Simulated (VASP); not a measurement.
Runs of VASP 6.6.1 on K2S. Symmetry: Fm-3m, No. 225, cubic system. Conventional cell: a = 7.414 Å, b = 7.414 Å, c = 7.414 Å, α = 90.00°, β = 90.00°, γ = 90.00°. K (site symmetry -43m) is surrounded by 4 S at 3.21 Å. S (site symmetry m-3m) has 8 K at 3.21 Å as nearest neighbours. The cell is a database's computed one.

| task | level | potentials or basis | cell | k mesh | cutoff (eV) | smearing | grid for exact exchange (PRECFOCK) | screening parameter | optimiser | other keys | gap on the mesh (eV) | pressure (GPa) |
| --- | --- | --- | --- | --- | --- | --- | --- | --- | --- | --- | --- | --- |
| atomic charges | BEEF-vdW | VASP PAW PBE potentials, release 64 (K_sv, S) | as given | 6 × 6 × 6 | 520 | tetrahedron | - | - | - | - | (b) | 0.9 |
| single point | RPBE | VASP PAW PBE potentials, release 64 (K_sv, S) | as given | 6 × 6 × 6 | 520 | gaussian 0.05 eV | - | - | - | - | (a) | 1.6 |
| single point | PBEsol | VASP PAW PBE potentials, release 64 (K_sv, S) | as given | 6 × 6 × 6 | 520 | gaussian 0.02 eV | - | - | - | - | 2.27 | (c) |
| single point | HSE06+TS | VASP PAW PBE potentials, release 64 (K_sv, S) | as given | 4 × 4 × 4 | 520 | fermi-dirac 0.1 eV | Normal | 0.200000 1/A | - | - | 3.32 | -4.8 |
| relaxation of cell and atoms | rev-vdW-DF2 | VASP PAW PBE potentials, release 54 (K_sv, S) | relaxed from: cell strained at random at fixed volume | 6 × 6 × 6 | 600 | tetrahedron | - | - | BFGSLineSearch | - | 2.19 | 0.0 |

Alike in all rows: no spin polarisation.

Task: Estimate the missing entries.

Result: (a) 2.63; (b) 2.39; (c) -0.5.

Caveats: the PAW data sets were made with another functional, which shifts forces and pressure a little.

A k mesh can miss the band edges.

Runs at the PBE level aren't shown here.

Cost: 5 timed runs behind this (inputs of 3 atoms) needed 29 s to 50 min of wall time each (median 2.9 min), on one MPI rank of Intel Xeon Platinum 8488C (Sapphire Rapids) or Intel Xeon Platinum 8559C (Emerald Rapids). For example: RPBE single point, 29 s; PBEsol single point, 30 s; rev-vdW-DF2 cell relaxation, 50 min. Each time covers all that its run computed. The hosts were shared with other jobs.
